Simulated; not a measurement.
# BiF3 (Fm-3m): reference runs

Reference runs on BiF3: the cell as given and a disturbed copy.

Everything below comes from runs of the program. Logs are shortened: lines on timing, memory, paths and dates and some standing lists are left out, and cuts for length are marked.

**1. The structure**

It takes space group Fm-3m (No. 225, cubic). The conventional cell has a = 5.765 Å, b = 5.765 Å, c = 5.765 Å, α = 90.00°, β = 90.00°, γ = 90.00°. Around Bi (site symmetry m-3m) lie 8 F at 2.50 Å. Around F (site symmetry -43m) lie 4 Bi at 2.50 Å and 4 F at 2.50 Å. F (site symmetry m-3m) is surrounded by 8 F at 2.50 Å.

The cell comes from a database or a generator and needn't be the stable form of this composition.

**2. Single point, PBE**

The input, input.yaml:

```yaml
crystal:
  lattice:
    - [0.0, 2.882491, 2.882491]
    - [2.882491, 0.0, 2.882491]
    - [2.882491, 2.882491, 0.0]
  atoms:
    - { symbol: Bi, position: [0.0, 0.0, 0.0] }
    - { symbol: F, position: [0.75, 0.75, 0.75] }
    - { symbol: F, position: [0.5, 0.5, 0.5] }
    - { symbol: F, position: [0.25, 0.25, 0.25] }
hamiltonian:
  xc: pbe
  pseudopotentials: { kind: paw }
kpoints:
  mp_grid: { grid: [8, 8, 8] }
scf:
  occupations: { method: fermi_dirac, width: 0.05 }
output:
  forces: true
  stress: true
  eigenvalues: true
```

Potentials or basis: built-in PAW.

Launch:

```console
> dft run input.yaml --threads 2 --pin off --max-ram 5120MiB --backend cpu --events-out ev --progress --plain --runs-dir out
```

Output:

```text
Warning: RAYON_NUM_THREADS=2 ignored (pool sized by the plan → 2); use --threads N
Engine: dft, aarch64-unknown-linux-gnu
Pseudopotentials: kind: paw
Pseudopotential: Bi, paw, valence charge 15, recommended cutoff 420 eV (normal), Bi.paw
Pseudopotential: F, paw, valence charge 7, recommended cutoff 420 eV (normal), F.paw
Functional definition: PBE
  parameter kappa = 0.804
  parameter beta = 0.06672455060314922
  exchange = pbe_x(kappa = kappa, mu = beta*pi^2/3)
  correlation = pbe_c(beta = beta)
Crystal: 4 atoms, lattice volume = 47.900 Å³
Basis set: ecut = 420 eV, 941 PW (Γ), exchange–correlation on 60×60×60 points (8 copies of the dense FFT grid, shifted against one another)
Bands: 22, of which v1, the nominal top of the filled ones, is band 18 counted from 1 (17 counted from 0)
Symmetry: 48 space group operations
Space group: Fm-3m (ITA 225), of the structure as read, at distance tolerance 3.6e-5 Å
k-points: 29 of 512
Non-local potential: Bi, projectors of the file, l = 0: 2, l = 1: 2, l = 2: 2, l = 3: 2
Non-local potential: F, projectors of the file, l = 0: 2, l = 1: 2, l = 2: 1
PAW form: soft (Blöchl's): semilocal exchange-correlation on the pseudo side does not see the compensation charge
PAW one-centre angular grid: Bi, 590 points (default); XC on 64 Gauss nodes
PAW one-centre angular grid: F, 110 points (default); XC on 64 Gauss nodes
Initial density: superposition of atomic densities (neutral atoms: chi_scale 0, normalization atom), corrected by the library's trained network
Initial wavefunctions: pseudopotential atomic-orbital guess
Functional: x = pbe(κ = 0.804, μ = 0.2195149727645171), c = pbe(β = 0.06672455060314922)
SCF iter   1: F=—  HF=-14821.929401 eV  |F-HF|=—  |Δ(HF+E_count)|=         —  Δρ=1.24e-3  dr2=4.95e-4  ethr=1.77e-3  ⟨swp⟩=5.9  Hψ=2990  notcnv=0
preconditioner: auto → none  [insulator: Δε(μ)=4.106 eV  Ē_g=18.956 eV  σ=0.050 eV  W_gap=1.00  n_scr=14 (ndim 8)  ℏωp=32.2 eV  f_vac=0.000  D(μ)=0.00/eV (n_scr^D=0)  ε∞_Penn≈3.9]
SCF iter   2: F=—  HF=-14821.929219 eV  |F-HF|=—  |Δ(HF+E_count)|=   1.82e-4  Δρ=5.42e-4  dr2=7.17e-5  ethr=1.37e-6  ⟨swp⟩=2.3  Hψ=1448  notcnv=0
SCF iter   3: F=—  HF=-14821.929502 eV  |F-HF|=—  |Δ(HF+E_count)|=   2.83e-4  Δρ=1.50e-4  dr2=5.02e-6  ethr=1.99e-7  ⟨swp⟩=2.0  Hψ=1156  notcnv=0
SCF iter   4: F=—  HF=-14821.929510 eV  |F-HF|=—  |Δ(HF+E_count)|=   8.11e-6  Δρ=4.46e-5  dr2=3.26e-7  ethr=1.40e-8  ⟨swp⟩=2.6  Hψ=1142  notcnv=0
iter 5 did not close the SCF: its close was put off for the readings that it lacked (scf_convergence_deferred on its scf_iter line)
SCF iter   5: F=-14821.929511 eV  HF=-14821.929511 eV  |F-HF|=2.14e-9  |Δ(HF+E_count)|=   1.14e-6  Δρ=3.89e-6  dr2=4.87e-9  ethr=9.07e-10  ⟨swp⟩=2.0  Hψ=1101  notcnv=0
SCF iter   6: F=-14821.929511 eV  HF=-14821.929511 eV  |F-HF|=6.55e-11  |Δ(HF+E_count)|=  4.95e-10  Δρ=1.05e-6  dr2=2.46e-10  ethr=1.35e-11  ⟨swp⟩=2.3  Hψ=2289  notcnv=0
SCF 1 converged in 6 iterations: F = -14821.929511 eV  dr2 = 2.46e-10
SCF converged after 6 iterations
Free energy (F): -14821.929511 eV
Harris-Foulkes:  -14821.929511 eV  (|F-HF|=6.55e-11)
Internal energy: -14821.929511 eV  (E = F + TS)
E sigma→0 (E₀):  -14821.929511 eV
Fermi energy:    10.565236 eV
--- Per-component energies (eV) ---
  E_band       = -93.845470
  E_kinetic    = 918.828376
  E_local      = -2546.750756  (includes V_loc(G=0)·N_el)
  E_nonlocal   = 785.410226
  E_hartree    = 842.668041
  E_xc         = -392.302889
  E_vxc        = -452.787069  (∫ρ·V_xc dr)
  E_paw        = -11263.606042  (= ΣΔE_a)
  E_vpaw       = -483.888222  (= ΣTr[D̂ρ^β])
  E_aug_tail   = 0.005707  (compensation charges beyond the density's cutoff)
  E_ewald      = -3166.182175
  E_smearing   = -0.000000  (= −TS)
  E_closure    = -0.000000  (closes the sum)
  Σ components = -14821.929511   (vs F -14821.929511, Δ=0.00e0)
--- Forces (eV/Å), atoms counted from 1 ---
  atom   1  Bi    -0.00000000     0.00000000     0.00000000
  atom   2  F     -0.00000000    -0.00000000    -0.00000000
  atom   3  F      0.00000000    -0.00000000    -0.00000000
  atom   4  F      0.00000000    -0.00000000     0.00000000
  max |Σ_I F_I| component: 3.70e-17 eV/Å
--- Stress (GPa, compression-positive) ---
        1.437088       0.000000       0.000000
        0.000000       1.437088       0.000000
        0.000000       0.000000       1.437088
  P = ⅓ Tr σ = 1.4371 GPa (14.371 kbar)
--- Band table (eV; the first three rows and the last of 29) ---
  k-point 0: bands = ["-13.6761", "-13.2615", "-13.2615", "-13.2615", "-13.2221", "-13.2221", "-12.5987", "-10.5907", "1.0343", "5.1527", "5.1527", "5.1527", "5.6200", "5.6200", "5.6200", "7.3806", "7.3806", "7.3806", "14.4448", "14.4448", "14.4448", "22.3168"]
  k-point 1: bands = ["-13.6235", "-13.3543", "-13.2583", "-13.2583", "-13.2222", "-13.2222", "-12.5060", "-10.6179", "0.7907", "4.8690", "5.0826", "5.0826", "5.5591", "5.5591", "5.9085", "7.5168", "7.5168", "7.8076", "14.0901", "14.3976", "14.3976", "22.6019"]
  k-point 2: bands = ["-13.6485", "-13.3321", "-13.2526", "-13.2526", "-13.2205", "-13.2205", "-12.3730", "-10.6860", "0.2231", "4.6491", "4.9550", "4.9550", "5.4011", "5.4011", "6.5751", "7.8122", "7.8122", "8.2525", "13.5148", "14.3100", "14.3100", "23.2934"]
  k-point 28: bands = ["-13.6836", "-13.6836", "-13.2660", "-13.2170", "-13.2165", "-12.4303", "-12.4303", "-10.8376", "-0.8989", "3.9895", "4.4027", "4.4027", "6.2839", "6.3930", "6.5895", "8.0246", "8.0246", "8.4889", "14.0950", "14.0950", "14.9074", "22.2796"]
```

It took 1.6 s on 2 threads of Arm Neoverse V1, shared host; peak memory 0.32 GiB.

Results:

* Free energy: -14821.9295 eV
* Pressure: 1.4 GPa
* Band gap on the k mesh: 4.10 eV, indirect (least direct gap 4.25 eV)

Caveat: the pressure holds a Pulay correction of +0.8 GPa for the finite cutoff; spin-orbit coupling is left out, which as a rule narrows the gap of such compounds by several tenths of an eV. A k mesh can miss the band edges.

**3. Single point, PBE (atoms moved at random, drawn with an rms of 0.05 Å)**

The input, input.yaml:

```yaml
crystal:
  lattice:
    - [0.0, 2.882491, 2.882491]
    - [2.882491, 0.0, 2.882491]
    - [2.882491, 2.882491, 0.0]
  atoms:
    - { symbol: Bi, position: [-0.008219, 0.001687, 0.004605] }
    - { symbol: F, position: [0.754534, 0.748518, 0.743223] }
    - { symbol: F, position: [0.498992, 0.488642, 0.516585] }
    - { symbol: F, position: [0.246422, 0.257481, 0.234361] }
hamiltonian:
  xc: pbe
  pseudopotentials: { kind: paw }
kpoints:
  mp_grid: { grid: [8, 8, 8] }
scf:
  occupations: { method: fermi_dirac, width: 0.05 }
output:
  forces: true
  stress: true
  eigenvalues: true
```

Potentials or basis: built-in PAW.

Launch:

```console
> dft run input.yaml --threads 2 --pin off --max-ram 5120MiB --backend cpu --events-out ev --progress --plain --runs-dir out
```

Output:

```text
Warning: RAYON_NUM_THREADS=2 ignored (pool sized by the plan → 2); use --threads N
[... 9 set-up lines as earlier in the session ...]
Crystal: 4 atoms, lattice volume = 47.900 Å³
Basis set: ecut = 420 eV, 941 PW (Γ), exchange–correlation on 60×60×60 points (8 copies of the dense FFT grid, shifted against one another)
Bands: 22, of which v1, the nominal top of the filled ones, is band 18 counted from 1 (17 counted from 0)
Symmetry: 1 space group operations
Space group: P1 (ITA 1), of the structure as read, at distance tolerance 3.6e-5 Å
k-points: 260 of 512 (time reversal used)
[... 8 set-up lines as earlier in the session ...]
SCF iter   1: F=—  HF=-14821.899492 eV  |F-HF|=—  |Δ(HF+E_count)|=         —  Δρ=1.30e-3  dr2=5.12e-4  ethr=1.77e-3  ⟨swp⟩=5.8  Hψ=26495  notcnv=0
preconditioner: auto → none  [insulator: Δε(μ)=4.089 eV  Ē_g=18.951 eV  σ=0.050 eV  W_gap=1.00  n_scr=14 (ndim 8)  ℏωp=32.2 eV  f_vac=0.000  D(μ)=0.00/eV (n_scr^D=0)  ε∞_Penn≈3.9]
SCF iter   2: F=—  HF=-14821.899328 eV  |F-HF|=—  |Δ(HF+E_count)|=   1.64e-4  Δρ=5.72e-4  dr2=7.33e-5  ethr=1.42e-6  ⟨swp⟩=2.3  Hψ=13061  notcnv=0
SCF iter   3: F=—  HF=-14821.899591 eV  |F-HF|=—  |Δ(HF+E_count)|=   2.63e-4  Δρ=1.66e-4  dr2=5.90e-6  ethr=2.04e-7  ⟨swp⟩=2.0  Hψ=10381  notcnv=0
SCF iter   4: F=—  HF=-14821.899603 eV  |F-HF|=—  |Δ(HF+E_count)|=   1.22e-5  Δρ=5.00e-5  dr2=4.21e-7  ethr=1.64e-8  ⟨swp⟩=2.5  Hψ=9830  notcnv=0
iter 5 did not close the SCF: its close was put off for the readings that it lacked (scf_convergence_deferred on its scf_iter line)
SCF iter   5: F=-14821.899605 eV  HF=-14821.899605 eV  |F-HF|=1.79e-8  |Δ(HF+E_count)|=   1.38e-6  Δρ=8.12e-6  dr2=3.49e-8  ethr=1.17e-9  ⟨swp⟩=2.0  Hψ=10374  notcnv=0
SCF iter   6: F=-14821.899605 eV  HF=-14821.899605 eV  |F-HF|=4.24e-10  |Δ(HF+E_count)|=   4.48e-9  Δρ=2.29e-6  dr2=1.74e-9  ethr=9.69e-11  ⟨swp⟩=3.1  Hψ=22814  notcnv=0
SCF 1 converged in 6 iterations: F = -14821.899605 eV  dr2 = 1.74e-9
SCF converged after 6 iterations
Free energy (F): -14821.899605 eV
Harris-Foulkes:  -14821.899605 eV  (|F-HF|=4.24e-10)
Internal energy: -14821.899605 eV  (E = F + TS)
E sigma→0 (E₀):  -14821.899605 eV
Fermi energy:    10.578336 eV
--- Per-component energies (eV) ---
  E_band       = -93.777469
  E_kinetic    = 918.946829
  E_local      = -2549.628774  (includes V_loc(G=0)·N_el)
  E_nonlocal   = 785.435829
  E_hartree    = 844.095847
  E_xc         = -392.324189
  E_vxc        = -452.817821  (∫ρ·V_xc dr)
  E_paw        = -11263.626963  (= ΣΔE_a)
  E_vpaw       = -483.910495  (= ΣTr[D̂ρ^β])
  E_aug_tail   = 0.005731  (compensation charges beyond the density's cutoff)
  E_ewald      = -3164.803914
  E_smearing   = -0.000000  (= −TS)
  E_closure    = 0.000000  (closes the sum)
  Σ components = -14821.899605   (vs F -14821.899605, Δ=0.00e0)
--- Forces (eV/Å), atoms counted from 1 ---
  atom   1  Bi    -0.00728511    -0.17350469     0.05807883
  atom   2  F      0.11557240     0.05468139    -0.12678458
  atom   3  F     -0.27329588    -0.31273727     0.25284004
  atom   4  F      0.16503119     0.43159941    -0.18415920
  max |Σ_I F_I| component: 3.88e-5 eV/Å
--- Stress (GPa, compression-positive) ---
        1.827761       0.159427      -0.657360
        0.159427       1.638082      -0.158855
       -0.657360      -0.158855       1.804794
  P = ⅓ Tr σ = 1.7569 GPa (17.569 kbar)
--- Band table (eV; the first three rows and the last of 260) ---
  k-point 0: bands = ["-13.6856", "-13.2740", "-13.2561", "-13.2545", "-13.2183", "-13.2169", "-12.5839", "-10.5862", "1.0390", "5.1216", "5.1257", "5.1470", "5.5959", "5.6246", "5.6372", "7.3531", "7.3843", "7.4860", "14.3521", "14.4561", "14.5327", "22.3351"]
  k-point 1: bands = ["-13.6411", "-13.3503", "-13.2531", "-13.2511", "-13.2183", "-13.2177", "-12.4993", "-10.6144", "0.8052", "4.8562", "5.0520", "5.0792", "5.5377", "5.5750", "5.9024", "7.4879", "7.5296", "7.8860", "14.0272", "14.3696", "14.4909", "22.6070"]
  k-point 2: bands = ["-13.6708", "-13.3182", "-13.2467", "-13.2409", "-13.2176", "-13.2159", "-12.3767", "-10.6851", "0.2555", "4.6451", "4.9164", "4.9631", "5.3875", "5.4117", "6.5572", "7.7803", "7.8258", "8.3044", "13.4573", "14.2597", "14.4152", "23.2633"]
  k-point 259: bands = ["-13.8237", "-13.2732", "-13.2494", "-13.2104", "-13.2035", "-13.0110", "-12.2970", "-10.7836", "-0.5638", "4.7804", "4.8947", "4.9271", "5.1069", "5.1891", "7.3476", "8.1450", "8.1649", "8.2510", "13.2421", "14.1350", "14.3500", "24.1051"]
```

Run time: 12 s. Hardware: 2 threads of Arm Neoverse V1, shared host; peak memory 0.48 GiB.

Results:

```yaml
Free_energy: -14821.8996 eV
Pressure: 1.8 GPa
Largest_force: 0.497 eV/Å
Band_gap_on_the_k_mesh: 4.08 eV, indirect (least direct gap 4.23 eV)
```

Forces on the atoms (eV/Å):
```
Bi  -0.007 -0.174  0.058
F    0.116  0.055 -0.127
F   -0.273 -0.313  0.253
F    0.165  0.432 -0.184
```

Caveat: the pressure holds a Pulay correction of +0.8 GPa for the finite cutoff; spin-orbit coupling is left out, which as a rule narrows the gap of such compounds by several tenths of an eV. A k mesh can miss the band edges.
